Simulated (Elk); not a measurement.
# Sc: near-edge spectrum at the Sc L2,3 edge

```
Sc
1.0
     0.00000    2.32685    2.32685
     2.32685    0.00000    2.32685
     2.32685    2.32685    0.00000
Sc
1
Direct
  0.00000 0.00000 0.00000
```

The cell is the one relaxed in the Materials Project (mp-36), not relaxed further here; entries there can be hypothetical.

Spin polarisation is left out, and whether a magnetic state lies lower isn't shown here.

These are results of DFT, PBE, all-electron APW+lo, Dirac cores, scalar-relativistic bands with second-variational spin-orbit coupling in Elk 11.2.3 with local patches, not measurements.

The runs use a Γ-centred 12×12×12 k mesh, Fermi–Dirac smearing of 0.272 eV, R·Kmax = 8 on the mean sphere radius, lmax = 10, no spin polarisation; no run of a second program bears this one out, and levels, gaps and moments can depend on Elk's basis and start; second-variational spin–orbit splittings of p shells run somewhat low.

The Sc 2p shell is put among the bands by a local orbital, and Im ε is summed over dipole transitions between independent particles: no core hole and no many-body shifts, Lorentzian width 0.27 eV, then smoothed by a Gaussian of σ = 0.45 eV. The mean is that of the xx, yy and zz components. Energies count from the threshold (the core level to the lowest empty state), 381 eV on the Kohn–Sham scale; measured edges lie higher. Transitions from the deeper spin–orbit partner start 4.6 eV higher, and overlap the range shown. Heights depend on the basis, and the smearing of the occupations adds weight just under the threshold. Peak positions grow less certain, by 1 to 2 eV, past some 12 eV over an onset, and fine ripples come from the finite k mesh.

(1) Where do the distinct peaks (prominence of 5 units or more within the range shown) of the orientation-averaged spectrum lie (height, with the largest as 100)?

(2) Tabulate the spectrum, scaled to 100 at the maximum of the mean.

Answers

(1) 3.5 eV (100), 8.2 eV (67).

(2) 
```
E − threshold (eV)  mean
              -1.4     4
              -0.6    12
               0.2    30
               1.0    50
               1.8    68
               2.6    84
               3.4   100
               4.2    80
               5.0    53
               5.8    48
               6.6    56
               7.4    61
               8.2    67
               9.0    52
               9.8    36
              10.6    29
              11.4    28
              12.2    24
              13.0    22
              13.8    24
              14.5    26
              15.3    21
              16.1    17
              16.9    15
              17.7    19
```

Run time: the Elk run behind this took 2.1 min of wall time on one thread of Arm Neoverse N1. Command: `OMP_NUM_THREADS=1 elk`. The host was shared with other jobs.
